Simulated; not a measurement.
**Relativistic treatment of LaS**

```
La S
1.0
     0.00000    2.94160    2.94160
     2.94160    0.00000    2.94160
     2.94160    2.94160    0.00000
La S
1 1
Direct
  0.00000 0.00000 0.00000
  0.50000 0.50000 0.50000
```

Atoms are numbered in the order listed.

Structure from Materials Project entry mp-2350 (possibly hypothetical), not relaxed further.

One fixed cell is solved with r²SCAN by all-electron LAPW under different relativistic treatments. Pressure is positive in compression.

Spin–orbit coupling is left out, though it moves levels of the heavy atoms by tenths of an eV or more.

Sampling and basis: a Γ-centred 11×11×11 k mesh, Fermi–Dirac smearing of 0.05 eV, basis error target 0.5 meV/atom, no spin polarisation.

| setting | P (GPa) | lowest level at Γ above −25 eV, from the valence-band top or, without a gap, the Fermi level (eV) |
| --- | --- | --- |
| scalar-relativistic | 0.29 | ? |
| non-relativistic | ? | -16.07 |

Problem. What belongs in the row "scalar-relativistic", column "lowest level at Γ above −25 eV, from the valence-band top or, without a gap, the Fermi level (eV)"?

Solution. -17.51.

Problem. Give the missing entry: row "non-relativistic", column "P (GPa)".

Solution. 2.65.

Cost: two timed runs behind this (inputs of 2 atoms) took 26 s of wall time each, on one thread (processor not recorded). The program was a development build.
